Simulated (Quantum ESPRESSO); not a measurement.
Runs of Quantum ESPRESSO 7.5 on SiTe2. Symmetry: P-3m1, No. 164, trigonal system. The conventional cell has a = 3.800 Å, b = 3.800 Å, c = 7.079 Å, α = 90.00°, β = 90.00°, γ = 120.00°. Around Te (site symmetry 3m) lie 3 Si at 2.72 Å. Si (site symmetry -3m) is surrounded by 6 Te at 2.72 Å. The cell comes from a database or a generator and needn't be the stable form of this composition.

| task | level | potentials or basis | k mesh | cutoff (eV) | SCF threshold | symmetry | form of the LDA correlation | V0 of scaled cells (Å³/atom) | B0 (GPa) |
| --- | --- | --- | --- | --- | --- | --- | --- | --- | --- |
| equation of state | PBEsol | GBRV 1.5 PBEsol | 8 × 8 × 4 | 612 | 6e-10 Ry | - | - | 28.76 | (b) |
| equation of state | r2SCAN | SG15 PBE 1.2 | 6 × 6 × 3 | 952 | 1e-08 Ry | off | - | 29.48 | 56 |
| equation of state | PBE | SSSP 1.3 efficiency PBE | 8 × 8 × 4 | 748 | 6e-10 Ry | - | - | 29.93 | (a) |
| equation of state | LDA | GBRV 1.5 LDA | 8 × 8 × 4 | 612 | 6e-10 Ry | - | PZ81 | 28.28 | 61 |

Alike in all rows: no spin polarisation; cell as given; smearing fermi-dirac 0.05 eV.

Fill in the values left out.

(a) 52; (b) 59.

Caveats: the cell was scaled at fixed shape and fractional positions, which overstates the stiffness of a crystal with free parameters, most of all of layers and chains; this functional lacks dispersion, which binds the layers, so the pressure and a relaxed spacing across them are unreliable (some runs); the potentials were made for another functional, which shifts forces and pressure (some runs).

Wall time of the runs with 3 atoms in the input: LDA equation of state, 96 s; PBEsol equation of state, 99 s; PBE equation of state, 2.3 min; r2SCAN equation of state, 30 min. They ran on 2 MPI ranks of Intel Xeon Platinum 8488C (Sapphire Rapids). Launch command: `OMP_NUM_THREADS=1 mpirun -n 2 pw.x -nk 2 -in pw.in > pw.out`. The times give a sense of scale, and aren't a controlled comparison. The hosts were shared with other jobs.
